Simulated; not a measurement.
# AgPt3 (Pm-3m): reference runs, part 2 of 2

Earlier steps stand in the parts before.

### 4 Single point, PBE, 13.94 Å³/atom (volume scaled by 0.94)

input.yaml

```yaml
crystal:
  lattice:
    - [3.820385824, 0.0, 0.0]
    - [0.0, 3.820385824, 0.0]
    - [0.0, 0.0, 3.820385824]
  atoms:
    - { symbol: Pt, position: [0.5, 0.5, 0.0] }
    - { symbol: Pt, position: [0.5, 0.0, 0.5] }
    - { symbol: Pt, position: [0.0, 0.5, 0.5] }
    - { symbol: Ag, position: [0.0, 0.0, 0.0] }
hamiltonian:
  xc: pbe
  pseudopotentials: { kind: paw }
kpoints:
  mp_grid: { grid: [7, 7, 7] }
scf:
  occupations: { method: fermi_dirac, width: 0.05 }
output:
  forces: true
  stress: true
  eigenvalues: true
```

On the command line:

```console
> dft run input.yaml --threads 2 --pin off --max-ram 5120MiB --backend cpu --events-out ev --progress --plain --runs-dir out
```

Wall time 1.1 s (2 threads of Arm Neoverse V2, shared host); peak memory 0.33 GiB.

It converged, with:

```yaml
Free_energy: -45158.6359 eV
Pressure: 40.5 GPa
Band_gap_on_the_k_mesh: none (metal or under the smearing width)
```

### 5 Single point, PBE, 14.24 Å³/atom (volume scaled by 0.96)

Edit input.yaml of step 4 so:

```diff
@@ -2,5 +2,5 @@
   lattice:
-    - [3.820385824, 0.0, 0.0]
-    - [0.0, 3.820385824, 0.0]
-    - [0.0, 0.0, 3.820385824]
+    - [3.847290836, 0.0, 0.0]
+    - [0.0, 3.847290836, 0.0]
+    - [0.0, 0.0, 3.847290836]
   atoms:
@@ -21 +21,5 @@
   eigenvalues: true
+  write_density: true
+  write_potential: true
+  elf: true
+  volumetric_format: npy
```

Potentials or basis: built-in PAW.

On the command line:

```console
> dft run input.yaml --threads 2 --pin off --max-ram 5120MiB --backend cpu --events-out ev --progress --plain --runs-dir out
```

Output:

```text
Warning: RAYON_NUM_THREADS=2 ignored (pool sized by the plan → 2); use --threads N
Engine: dft, aarch64-unknown-linux-gnu
Pseudopotentials: kind: paw
Pseudopotential: Pt, paw, valence charge 18, recommended cutoff 420 eV (normal), Pt.paw
Pseudopotential: Ag, paw, valence charge 19, recommended cutoff 420 eV (normal), Ag.paw
Functional definition: PBE
  parameter kappa = 0.804
  parameter beta = 0.06672455060314922
  exchange = pbe_x(kappa = kappa, mu = beta*pi^2/3)
  correlation = pbe_c(beta = beta)
Crystal: 4 atoms, lattice volume = 56.946 Å³
Basis set: ecut = 420 eV, 1141 PW (Γ), exchange–correlation on 54×54×54 points (8 copies of the dense FFT grid, shifted against one another)
[... 39 lines left out ...]
  E_ewald      = -11434.021656
  E_smearing   = -0.019845  (= −TS)
  E_closure    = 0.000000  (closes the sum)
  Σ components = -45158.905091   (vs F -45158.905091, Δ=0.00e0)
--- Forces (eV/Å), atoms counted from 1 ---
  atom   1  Pt     0.00000000    -0.00000000    -0.00000000
  atom   2  Pt     0.00000000    -0.00000000     0.00000000
  atom   3  Pt     0.00000000     0.00000000     0.00000000
  atom   4  Ag     0.00000000    -0.00000000     0.00000000
  max |Σ_I F_I| component: 9.78e-29 eV/Å
--- Stress (GPa, compression-positive) ---
       32.357934       0.000000       0.000000
        0.000000      32.357934       0.000000
        0.000000       0.000000      32.357934
  P = ⅓ Tr σ = 32.3579 GPa (323.579 kbar)
--- Band table (eV; the first three rows and the last of 20) ---
  k-point 0: bands = ["-74.2463", "-74.2017", "-74.2017", "-67.9615", "-31.4624", "-31.4624", "-31.4624", "-28.7008", "-28.7008", "-28.7008", "-28.4149", "-28.4149", "-28.4149", "-28.3020", "-28.3020", "-28.3020", "13.8928", "16.6148", "16.6148", "16.7728", "17.0645", "17.0645", "17.0645", "19.7783", "19.7783", "19.7783", "21.5818", "21.5818", "23.5000", "23.5000", "23.5000", "23.6534", "23.6534", "24.4724", "24.9703", "24.9703", "24.9703", "26.0175", "26.0175", "26.0175", "33.3312", "33.3312", "34.8567", "35.7095"]
  k-point 1: bands = ["-74.2444", "-74.2037", "-74.2017", "-67.9615", "-31.4617", "-31.4617", "-31.4616", "-28.6910", "-28.6910", "-28.6836", "-28.4180", "-28.4180", "-28.4157", "-28.3232", "-28.3099", "-28.3099", "14.1726", "16.7450", "16.8036", "16.9595", "17.1737", "17.2345", "17.2345", "19.6196", "19.8998", "19.8998", "21.3876", "21.6312", "22.7534", "22.7534", "23.3403", "23.4833", "23.5685", "24.1103", "24.1103", "24.2185", "24.8215", "24.9711", "27.4607", "27.4607", "33.0342", "33.3865", "35.6421", "35.6830"]
  k-point 2: bands = ["-74.2391", "-74.2089", "-74.2017", "-67.9615", "-31.4603", "-31.4603", "-31.4598", "-28.6664", "-28.6664", "-28.6346", "-28.4275", "-28.4275", "-28.4177", "-28.3811", "-28.3278", "-28.3278", "14.9641", "17.0161", "17.2905", "17.4769", "17.4868", "17.7340", "17.7340", "19.1957", "20.1830", "20.1830", "20.8619", "21.4172", "21.4172", "21.7689", "22.4658", "22.8358", "23.1640", "23.1640", "23.1917", "23.4498", "23.7247", "24.9728", "29.5087", "29.5087", "32.4783", "32.6694", "34.8977", "34.8977"]
  k-point 19: bands = ["-74.2179", "-74.2157", "-74.2157", "-67.9614", "-31.4666", "-31.4666", "-31.4656", "-28.8605", "-28.5999", "-28.5966", "-28.5966", "-28.3812", "-28.3812", "-28.2867", "-28.2867", "-28.2852", "16.4571", "16.5776", "16.5776", "17.1278", "19.1968", "19.1968", "19.5369", "19.7504", "19.7504", "20.1407", "20.1407", "20.3395", "22.0080", "22.3610", "22.3610", "22.7805", "23.2797", "23.2797", "23.7251", "23.7251", "24.4953", "24.7887", "25.3149", "25.3149", "30.1456", "30.1456", "30.8475", "32.1827"]
```

rho_z.tsv:

```text
# z_ang	rho[e/angstrom^3]
# format = dft-planar-average/11
# lattice	3.847290836	0.000000000	0.000000000
# lattice	0.000000000	3.847290836	0.000000000
# lattice	0.000000000	0.000000000	3.847290836
# sites	4
# site	78	1.923645418	1.923645418	0.000000000
# site	78	1.923645418	0.000000000	1.923645418
# site	78	0.000000000	1.923645418	1.923645418
# site	47	0.000000000	0.000000000	0.000000000
0.000000	2.373199e0
0.142492	2.228243e0
0.284985	1.853352e0
0.427477	1.381291e0
0.569969	9.447061e-1
0.712461	6.342481e-1
[... 19 lines left out ...]
3.562306	1.853352e0
3.704799	2.228243e0
```

Wall time 1.6 s (2 threads of Arm Neoverse V2, shared host); peak memory 0.34 GiB.

What came out:

| Item | Value |
| --- | --- |
| Free energy | -45158.9051 eV |
| Pressure | 32.4 GPa |
| Band gap on the k mesh | none (metal or under the smearing width) |

### 6 Single point, PBE, 14.53 Å³/atom (volume scaled by 0.98)

Edit input.yaml of step 5 so:

```diff
@@ -2,5 +2,5 @@
   lattice:
-    - [3.847290836, 0.0, 0.0]
-    - [0.0, 3.847290836, 0.0]
-    - [0.0, 0.0, 3.847290836]
+    - [3.8738247147, 0.0, 0.0]
+    - [0.0, 3.8738247147, 0.0]
+    - [0.0, 0.0, 3.8738247147]
   atoms:
@@ -21,5 +21 @@
   eigenvalues: true
-  write_density: true
-  write_potential: true
-  elf: true
-  volumetric_format: npy
```

Potentials or basis: built-in PAW.

On the command line:

```console
> dft run input.yaml --threads 2 --pin off --max-ram 5120MiB --backend cpu --events-out ev --progress --plain --runs-dir out
```

It took 1.1 s on 2 threads of Arm Neoverse V2, shared host; peak memory 0.33 GiB.

The run converged. Its results:

```
Free energy            : -45159.1174 eV
Pressure               : 25.1 GPa
Band gap on the k mesh : none (metal or under the smearing width)
```

### 7 Single point, PBE, 14.83 Å³/atom

Edit input.yaml of step 6 so:

```diff
@@ -2,5 +2,5 @@
   lattice:
-    - [3.8738247147, 0.0, 0.0]
-    - [0.0, 3.8738247147, 0.0]
-    - [0.0, 0.0, 3.8738247147]
+    - [3.9, 0.0, 0.0]
+    - [0.0, 3.9, 0.0]
+    - [0.0, 0.0, 3.9]
   atoms:
```

On the command line:

```console
> dft run input.yaml --threads 2 --pin off --max-ram 5120MiB --backend cpu --events-out ev --progress --plain --runs-dir out
```

Wall time 1.1 s (2 threads of Arm Neoverse V2, shared host); peak memory 0.33 GiB.

It converged, with:

```
Free energy            : -45159.2794 eV
Pressure               : 18.7 GPa
Band gap on the k mesh : none (metal or under the smearing width)
```

### 8 Single point, PBE, 15.13 Å³/atom (volume scaled by 1.02)

Edit input.yaml of step 7 so:

```diff
@@ -2,5 +2,5 @@
   lattice:
-    - [3.9, 0.0, 0.0]
-    - [0.0, 3.9, 0.0]
-    - [0.0, 0.0, 3.9]
+    - [3.9258285673, 0.0, 0.0]
+    - [0.0, 3.9258285673, 0.0]
+    - [0.0, 0.0, 3.9258285673]
   atoms:
```

On the command line:

```console
> dft run input.yaml --threads 2 --pin off --max-ram 5120MiB --backend cpu --events-out ev --progress --plain --runs-dir out
```

Wall time 1.1 s (2 threads of Arm Neoverse V2, shared host); peak memory 0.32 GiB.

Results (log left out):

| Item | Value |
| --- | --- |
| Free energy | -45159.3965 eV |
| Pressure | 13.0 GPa |
| Band gap on the k mesh | none (metal or under the smearing width) |

### 9 Single point, PBE, 15.42 Å³/atom (volume scaled by 1.04)

Edit input.yaml of step 8 so:

```diff
@@ -2,5 +2,5 @@
   lattice:
-    - [3.9258285673, 0.0, 0.0]
-    - [0.0, 3.9258285673, 0.0]
-    - [0.0, 0.0, 3.9258285673]
+    - [3.9513216749, 0.0, 0.0]
+    - [0.0, 3.9513216749, 0.0]
+    - [0.0, 0.0, 3.9513216749]
   atoms:
@@ -21 +21,5 @@
   eigenvalues: true
+  write_density: true
+  write_potential: true
+  elf: true
+  volumetric_format: npy
```

Potentials or basis: built-in PAW.

On the command line:

```console
> dft run input.yaml --threads 2 --pin off --max-ram 5120MiB --backend cpu --events-out ev --progress --plain --runs-dir out
```

It took 1.7 s on 2 threads of Arm Neoverse V2, shared host; peak memory 0.34 GiB.

Results (log left out):

```yaml
Free_energy: -45159.4741 eV
Pressure: 8.0 GPa
Band_gap_on_the_k_mesh: none (metal or under the smearing width)
```

### 10 Single point, PBE, 15.72 Å³/atom (volume scaled by 1.06)

Edit input.yaml of step 9 so:

```diff
@@ -2,5 +2,5 @@
   lattice:
-    - [3.9513216749, 0.0, 0.0]
-    - [0.0, 3.9513216749, 0.0]
-    - [0.0, 0.0, 3.9513216749]
+    - [3.9764900074, 0.0, 0.0]
+    - [0.0, 3.9764900074, 0.0]
+    - [0.0, 0.0, 3.9764900074]
   atoms:
@@ -21,5 +21 @@
   eigenvalues: true
-  write_density: true
-  write_potential: true
-  elf: true
-  volumetric_format: npy
```

On the command line:

```console
> dft run input.yaml --threads 2 --pin off --max-ram 5120MiB --backend cpu --events-out ev --progress --plain --runs-dir out
```

It took 1.2 s on 2 threads of Arm Neoverse V2, shared host; peak memory 0.34 GiB.

The run converged. Its results:

| Quantity | Value |
| --- | --- |
| Free energy | -45159.5164 eV |
| Pressure | 3.5 GPa |
| Band gap on the k mesh | none (metal or under the smearing width) |

### 11 Equation of state, PBE

Potentials or basis: built-in PAW.

This step only gathers the single runs of the series.

What came out:

- Equilibrium volume: 15.98 Å³/atom (rough: see the caveat)
- Bulk modulus: 204 GPa (rough)

Energy against volume, from the lowest point:
```
volume (Å³/atom)  energy (meV/atom)
          13.940             220.13
          14.237             152.83
          14.533              99.75
          14.830              59.26
          15.126              29.97
          15.423              10.59
          15.720               0.00
```

Caveat: the minimum lies near or beyond the end of the volumes run. The run has no spin-orbit coupling, so splittings on Pt are missing.

### 12 Overview

```tsv
task	cell	gap on the mesh (eV)	pressure (GPa)
single point	as given	none	18.7
single point	atoms moved at random, drawn with an rms of 0.05 Å	none	19.2
equation of state	as given	-	-
```

Alike in all rows: level PBE; potentials or basis built-in PAW; no spin polarisation; k mesh 7 × 7 × 7; cutoff (eV) 420; smearing fermi-dirac 0.05 eV.

Caveats: so large a pressure means that the cell lies far from this level's equilibrium, or that cutoff or potentials fall short (some runs); the minimum lies near or beyond the end of the volumes run (some runs).

Absolute energies hang on the potentials; compare differences alone.
